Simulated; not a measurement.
# TaNi3: further runs on the relaxed cell

One table from this session's results is given with a row withheld; the runs are named, their logs left out.

Method: DFT PBEsol, scalar-relativistic, plane waves, PAW.

1 further run of the same task is left out (set aside as unsound or not needed).

### Starting point

It takes space group I4/mmm (No. 139, tetragonal). The conventional cell has a = 3.589 Å, b = 3.589 Å, c = 7.391 Å, α = 90.00°, β = 90.00°, γ = 90.00°. Ta (site symmetry 4/mmm) has 12 Ni at 2.54 to 2.58 Å in its first shell of neighbours. Ni (site symmetry -4m2) has 8 Ni at 2.54 to 2.58 Å and 4 Ta at 2.58 Å in its first shell of neighbours. Ni (site symmetry 4/mmm) is surrounded by 4 Ta at 2.54 Å and 8 Ni at 2.58 Å.

Coordinates:

```xyz
4
Lattice="-1.7945 1.7945 3.6957 1.7945 -1.7945 3.6957 1.7945 1.7945 -3.6957" Properties=species:S:1:pos:R:3 pbc="T T T"
Ta    0.0000    0.0000    0.0000
Ni    0.0000    1.7945    1.8479
Ni    1.7945    0.0000    1.8479
Ni    0.0000    0.0000    3.6957
```

This cell was relaxed beforehand with the same method: volume 11.90 Å³/atom, gap on the mesh none (metal).

Set-up of the first run:

Contents of input.yaml:

```yaml
crystal:
  lattice:
    - [-1.7945322559, 1.7945322559, 3.6957178477]
    - [1.7945322559, -1.7945322559, 3.6957178477]
    - [1.7945322559, 1.7945322559, -3.6957178477]
  atoms:
    - { symbol: Ta, position: [0.0, 0.0, 0.0] }
    - { symbol: Ni, position: [0.75, 0.25, 0.5] }
    - { symbol: Ni, position: [0.25, 0.75, 0.5] }
    - { symbol: Ni, position: [0.5, 0.5, 0.0] }
basis:
  ecutwfc: 420
kpoints:
  mp_grid: { grid: [16, 16, 16] }
  band_path:
    path:
      - [[0.0, 0.0, 0.0], [0.0, 0.0, 0.5], [0.25, 0.25, 0.25], [0.0, 0.5, 0.0], [0.0, 0.0, 0.0], [0.5, 0.5, -0.5], [0.30894472, 0.69105528, -0.30894472]]
      - [[-0.30894472, 0.30894472, 0.30894472], [0.0, 0.0, 0.0]]
      - [[0.0, 0.0, 0.5], [-0.11788945, 0.11788945, 0.5]]
      - [[0.5, 0.5, -0.11788945], [0.5, 0.5, -0.5]]
    npoints: 14
hamiltonian:
  xc: pbesol
scf:
  occupations: { method: gaussian, width: 0.1 }
  n_extra_bands: 10
output:
  forces: true
  stress: true
  eigenvalues: true
  populations: true
  dos: { projected: true, de: 0.02, nscf_kmesh: { grid: [24, 24, 24] } }
  bader: true
  write_density: true
  write_potential: true
  elf: true
  volumetric_format: npy
```

Started as:

```sh
$ dft run input.yaml --threads 1 --pin off --max-ram 2560MiB --backend cpu --events-out ev --progress --plain --runs-dir out
```

Steps of the session up to this table: Static run: bands, density of states and charges; The cell as listed, for comparison; Point at V/V0 = 0.97; Point at V/V0 = 1.03; The cell scaled to 0.94 of its volume; The cell scaled to 1.06 of its volume; The cell scaled to 0.91 of its volume; Volume × 1.10; The cell scaled to 0.88 of its volume.

One table of the session follows, with a row left open; its other results are not shown here.

It belongs to the step «Energy against volume». 

```
volume (Å³/atom)  energy above the lowest point (meV/atom)  pressure (GPa)
          10.473                                     166.2           41.92
          10.830                                      88.0           28.69
          11.187                                      36.8           17.51
          11.544                                       8.7            8.04
          11.901                                       0.0            0.01
          12.259                                         ?               ?
          12.616                                      29.5          -12.54
          13.092                                      76.6          -18.86
```

Q: Estimate the row for volume (Å³/atom) = 12.259 from the others.

Worked estimate for «energy above the lowest point (meV/atom)». A straight line through the neighbours (11.901, 0.0) and (12.616, 29.5) gives 0.0 + (29.5 − 0.0) × (12.259 − 11.901) / (12.616 − 11.901) = 14.8; a parabola fitted to 4 rows on both sides gives 8.0.

**Answer.** energy above the lowest point (meV/atom): 7.8; pressure (GPa): -6.79. In «energy above the lowest point (meV/atom)» the line misses by +7.0 and the parabola by +0.2.

Limits of these values: The projections leave out shells that the potentials don't hold, such as empty d states. Spin polarisation is off in the runs that give these values; a magnetic solution could lie lower.

Wall time of the runs with 4 atoms in the input, where recorded: PBEsol fixed-volume relaxation (7 runs), 35 s to 2.6 min each; PBEsol single point (2 runs), 13 s to 3.1 min each; PBEsol cell relaxation, 3.5 min. They ran on one thread of AMD EPYC 9R45 (Zen 5) or Arm Neoverse V1. The times give a sense of scale, and aren't a controlled comparison. The hosts were shared, so the times are rough. The program was a development build.
